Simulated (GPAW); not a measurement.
# SnS2 (P6_3mc) in GPAW: reference runs

How does SnS2 come out in PBEsol? The cell is run as given.

All numbers are computed with GPAW 26.7.0; they aren't measurements. Logs are shortened: lines on timing, memory, paths and dates and some standing lists are left out, and cuts for length are marked. The log counts tension as positive stress, the text compression.

## Step 1: Starting point

Symmetry: P6_3mc, No. 186, hexagonal system. The conventional cell has a = 3.676 Å, b = 3.676 Å, c = 12.339 Å, α = 90.00°, β = 90.00°, γ = 120.00°. Sn (site symmetry 3m) is surrounded by 6 S at 2.58 Å. Around S (site symmetry 3m) lie 3 Sn at 2.58 Å. Around S (site symmetry 3m) lie 3 Sn at 2.58 Å.

Measurements of this composition are mostly on another form, of space group No. 164.

## Step 2: Single point, PBEsol

The input, run.py:

```python
from ase import Atoms
from ase.dft.bandgap import bandgap
from ase.io import write
from ase.units import Bohr, GPa
from gpaw import GPAW, PW, setup_paths
from gpaw.elf import elf_from_dft_calculation

setup_paths.insert(0, '.')

atoms = Atoms(['Sn', 'Sn', 'S', 'S', 'S', 'S'],
              cell=[[3.6758468805, 0.0, 0.0],
                    [-1.8379234402, 3.1833767789, 0.0],
                    [0.0, 0.0, 12.33894862]],
              scaled_positions=[[0.6666666667, 0.3333333333, 0.12501007],
                                [0.3333333333, 0.6666666667, 0.62501007],
                                [0.0, 0.0, 0.50658781],
                                [0.0, 0.0, 0.00658781],
                                [0.3333333333, 0.6666666667, 0.24340412],
                                [0.6666666667, 0.3333333333, 0.74340412]],
              pbc=True)

calc = GPAW(mode=PW(600),
            xc='PBEsol',
            kpts={'size': (8, 8, 3), 'gamma': True},
            occupations={'name': 'fermi-dirac', 'width': 0.05},
            nbands=43,
            convergence={'density': 1e-05, 'energy': 1e-05},
            maxiter=150,
            txt='gpaw.txt')
atoms.calc = calc
energy = atoms.get_potential_energy()
forces = atoms.get_forces()
stress = atoms.get_stress()
calc.write('gs.gpw')
write('result.traj', atoms)
print(f'Energy: {energy:.6f} eV')
print('Forces (eV/A):')
print(forces.round(4))
print('Stress (GPa):', (stress / GPa).round(3))
print('Fermi level:', round(calc.get_fermi_level(), 4), 'eV')
print(f'Gap: {bandgap(calc)[0]:.4f} eV, direct: {bandgap(calc, direct=True)[0]:.4f} eV')

# fields on the real-space grid
write('density.cube', atoms, data=calc.get_pseudo_density() * Bohr**3)
write('potential.cube', atoms, data=calc.get_electrostatic_potential())
write('elf.cube', atoms, data=elf_from_dft_calculation(calc).data)
```

Potentials or basis: PAW data sets generated in the run's folder for this functional, pw.

Command:

```
$ gpaw-setup -f PBEsol S Sn
$ OMP_NUM_THREADS=1 python run.py
```

gpaw.txt:

```text
__  _  _
 | _ |_)|_||  |
 |__||  | ||/\| - 26.7.0

Input parameters:
  mode=PW(ecut=600.0),
  convergence={'density': 1e-05, 'energy': 1e-05},
  kpts=MonkhorstPack(size=(8, 8, 3), gamma=True),
  maxiter=150,
  nbands=43,
  occupations=Occupations(name='fermi-dirac', width=0.05),
  xc=XC(name='PBEsol')

Diagonalizing LCAO Hamiltonian
Converting LCAO to pw mode

            S

        Sn

       S

        S

            Sn

       S

Atoms  # Å, Bohr magnetons
|   | symbol |         x |        y |        z |    initial magnetic moments |
|---|--------|-----------|----------|----------|-----------------------------|
| 0 |     Sn |  1.837923 | 1.061126 | 1.542493 | ( 0.0000,  0.0000,  0.0000) |
| 1 |     Sn | -0.000000 | 2.122251 | 7.711967 | ( 0.0000,  0.0000,  0.0000) |
| 2 |      S |  0.000000 | 0.000000 | 6.250761 | ( 0.0000,  0.0000,  0.0000) |
| 3 |      S |  0.000000 | 0.000000 | 0.081287 | ( 0.0000,  0.0000,  0.0000) |
| 4 |      S | -0.000000 | 2.122251 | 3.003351 | ( 0.0000,  0.0000,  0.0000) |
| 5 |      S |  1.837923 | 1.061126 | 9.172825 | ( 0.0000,  0.0000,  0.0000) |

Unit cell  # Å
| periodic |         x |        y |         z |   lengths |     angles |
|----------|-----------|----------|-----------|-----------|------------|
|      yes |  3.675847 | 0.000000 |  0.000000 |  3.675847 |  90.000000 |
|      yes | -1.837923 | 3.183377 |  0.000000 |  3.675847 |  90.000000 |
|      yes |  0.000000 | 0.000000 | 12.338949 | 12.338949 | 120.000000 |

Number of symmetries: 6
Symmetry operations  # r_c * U_cc + t_c -> r_c
|   | kind |            matrix            |
|---|------|------------------------------|
| 0 |  σ   |  1, 1, 0,  0,-1, 0,  0, 0, 1 |
| 1 |  E   |  1, 0, 0,  0, 1, 0,  0, 0, 1 |
| 2 |  C3  |  0, 1, 0, -1,-1, 0,  0, 0, 1 |
| 3 |  σ   |  0,-1, 0, -1, 0, 0,  0, 0, 1 |
| 4 |  σ   | -1, 0, 0,  1, 1, 0,  0, 0, 1 |
| 5 |  C3  | -1,-1, 0,  1, 0, 0,  0, 0, 1 |

BZ-sampling:
  Number of BZ points: 192
  Number of IBZ points: 25

  Monkhorst-Pack size: [8, 8, 3]
  Monkhorst-Pack shift: [0.0625, 0.0625, 0.0]

K-points  # in reciprocal-cell coordinates
|     |                                coordinates |     weight |
|-----|--------------------------------------------|------------|
|   0 | (  0.00000000,   0.00000000,   0.00000000) | 0.00520833 |
|   1 | (  0.00000000,   0.00000000,   0.33333333) | 0.01041667 |
|   2 | (  0.12500000,   0.00000000,  -0.33333333) | 0.03125000 |
|   3 | (  0.12500000,   0.00000000,   0.00000000) | 0.03125000 |
|   4 | (  0.12500000,   0.00000000,   0.33333333) | 0.03125000 |
|   5 | (  0.25000000,  -0.12500000,   0.00000000) | 0.03125000 |
|   6 | (  0.25000000,  -0.12500000,   0.33333333) | 0.06250000 |
|   7 | (  0.25000000,   0.00000000,  -0.33333333) | 0.03125000 |
|   8 | (  0.25000000,   0.00000000,   0.00000000) | 0.03125000 |
|   9 | (  0.25000000,   0.00000000,   0.33333333) | 0.03125000 |
| ... |                                            |            |
|  24 | (  0.50000000,   0.50000000,   0.33333333) | 0.03125000 |

Plane wave coefficients: 4867
Cutoff: 600.0 eV

Spin-components: 1 (collinear spins)
Bands:           43
Projectors:      32
Spin-degeneracy: 2
Datatype:        complex128

Parallelization:
  kpt:    1
  domain: 1
  band:   1

Density:
  Valence electrons: 52.0
  Components: 1
  Grid points: [21 21 70]
  Charge: 0.0  # |e|

Potential:
  Grid points: [21 21 70]

species:
  Sn:
    name:    Tin
    Z:       50.0
    valence: 14
    core:    36
    charge:  0.0  # [|e|]
    compensation charges:
      type: gauss
      rc: 0.38  # [Å]
      lmax: 2
    cutoffs:
      filter: 2.23  # [Å]
      core: 2.35  # [Å]
    projectors
    | kind |    occ | energy [eV] | rcut [Å] |
    |------|--------|-------------|----------|
    |   5s |  2.000 |     -10.584 |    1.201 |
    |   5p |  2.000 |      -3.711 |    1.270 |
    |   4d | 10.000 |     -25.798 |    1.185 |
    |    s |        |      16.628 |    1.201 |
    |    p |        |      23.501 |    1.270 |
    |    d |        |       1.413 |    1.185 |

    Using partial waves for Sn as LCAO basis

  S:
    name:    Sulfur
    Z:       16.0
    valence: 6
    core:    10
    charge:  0.0  # [|e|]
    compensation charges:
      type: gauss
      rc: 0.24  # [Å]
      lmax: 2
    cutoffs:
      filter: 1.77  # [Å]
      core: 1.66  # [Å]
    projectors
    | kind |    occ | energy [eV] | rcut [Å] |
    |------|--------|-------------|----------|
    |   3s |  2.000 |     -17.192 |    0.974 |
    |   3p |  4.000 |      -6.978 |    0.979 |
    |    s |        |      10.020 |    0.974 |
    |    p |        |      20.234 |    0.979 |
    |    d |        |       0.000 |    0.900 |

    Using partial waves for S as LCAO basis

Reference energy: -379232.604010  # eV

eigensolver:
  PPCG
  Converge bands: occupied
  niter=2

density mixing:
  MSR1-Mixer
  Pratt-step length: 0.05
  Maximum mixing coefficient: 0.75
  Old densities: 10
  SVD Regularization: 0.005
  Good broyden scale: 1.0
  Trust region scale: 1.0
  Backstep threshold: 4.0
  History deletion threshold: 6.0
  Fourier metric: weight=20.0, sigma=0.015

occupation numbers:
  Fermi-Dirac:
    width: 0.0500  # eV

poisson solver:
  ecut: 4800.0  # eV

xc functional:
  name: PBEsol with 2 nearest neighbor stencil

convergence criteria:
- Maximum integral of absolute [dens]ity change: 1e-05 electrons / valence electron
- Maximum [total energy] change in last 3 cyles: 1e-05 eV / valence electron
- Maximum integral of absolute [eigenst]ate change: 4e-08 eV^2 / valence electron
maximum number of iterations: 150

SCF iterations
|iter     | |      energy | eigst |  dens |
|---------|-|-------------|-------|-------|
|iter:   1| |  -29.522330 | +0.47 |       |
|iter:   2| |  -29.613683 | -1.23 | -1.15 |
|iter:   3| |  -29.141965 | -1.76 | -1.21 |
|iter:   4| |  -29.005733 | -2.39 | -1.48 |
|iter:   5| |  -28.944797 | -2.64 | -1.78 |
|iter:   6| |  -28.939608 | -3.67 | -2.36 |
|iter:   7| |  -28.936166 | -4.56 | -2.56 |
|iter:   8| |  -28.936091 | -5.04 | -3.04 |
|iter:   9| |  -28.936086c| -6.14 | -3.69 |
|iter:  10| |  -28.936085c| -7.10 | -4.03 |
|iter:  11| |  -28.936085c| -7.90c| -4.54 |
|iter:  12| |  -28.936085c| -8.30c| -5.06c|

Converged in 12 steps
Energy contributions relative to reference atoms: (reference = -379232.604010)

Energy contributions:
  Kinetic:          35.369823
  Coulomb:         -33.221175
  Zero:              0.205517
  External:          0.000000
  Xc:              -31.290250
  Entropy:          -0.000000
  Spinorbit:         0.000000
  ----------------------------
  Free energy:     -28.936086
  Extrapolated:    -28.936085

dipole moment: (-11.801853, -20.441416, -37.784276)  # |e|*Ang

Fermi level: 4.506
Eigenvalues  # (at kpt = [0.000, 0.000, 0.000])
| band index |      eig [eV] | occ [0-2] |
|------------|---------------|-----------|
|          0 |       -16.947 |     2.000 |
|        ... |               |           |
|         18 |         3.171 |     2.000 |
|         19 |         3.233 |     2.000 |
|         20 |         3.233 |     2.000 |
|         21 |         3.563 |     2.000 |
|         22 |         3.563 |     2.000 |
|         23 |         3.637 |     2.000 |
[... 8 lines left out ...]
|         32 |         9.097 |     0.000 |
|         33 |         9.097 |     0.000 |
|        ... |               |           |
|         42 |        15.395 |     0.000 |

Gap: 1.332 eV
Transition (v -> c):
  (s=0, k=5, n=25, [0.25, -0.12, 0.00]) -> (s=0, k=23, n=26, [0.50, 0.50, 0.00])
Direct/indirect transitions are different
Direct gap: 1.553 eV
Transition at: (s=0, k=23, n=25, [0.50, 0.50, 0.00])

Forces  # eV/Ang
|        x |        y |        z |
|----------|----------|----------|
| -0.00000 | -0.00000 |  0.00048 |  # Sn   0
|  0.00000 |  0.00000 |  0.00079 |  # Sn   1
| -0.00000 |  0.00000 | -0.01863 |  # S    2
|  0.00000 |  0.00000 | -0.01872 |  # S    3
|  0.00000 | -0.00000 |  0.01819 |  # S    4
|  0.00000 |  0.00000 |  0.01771 |  # S    5

Stress tensor  # eV/Ang^3
|         x |         y |        z |
|-----------|-----------|----------|
|  0.007374 | -0.000000 | 0.000000 |
| -0.000000 |  0.007374 | 0.000000 |
|  0.000000 |  0.000000 | 0.000837 |

# Writing to gs.gpw (mode='')
```

Run time: 85 s. Hardware: 1 thread of AMD EPYC 7R43 (Zen 3), shared host; peak memory 0.29 GiB.

What came out:

```
Free energy            : -28.9361 eV
Pressure               : -0.8 GPa
Largest force          : 0.019 eV/Å
Band gap on the k mesh : 1.33 eV, indirect (least direct gap 1.55 eV)
```

Forces in eV/Å, atoms in the order of the input:
```
Sn   0.000  0.000  0.000
Sn   0.000  0.000  0.001
S    0.000  0.000 -0.019
S    0.000  0.000 -0.019
S    0.000  0.000  0.018
S    0.000  0.000  0.018
```

Caveat: spin-orbit coupling is left out, which moves the levels of the heavy elements; an odd mesh through Γ misses points on the zone boundary, where band edges often lie; this functional lacks dispersion, which binds the layers, so the pressure and a relaxed spacing across them are unreliable.
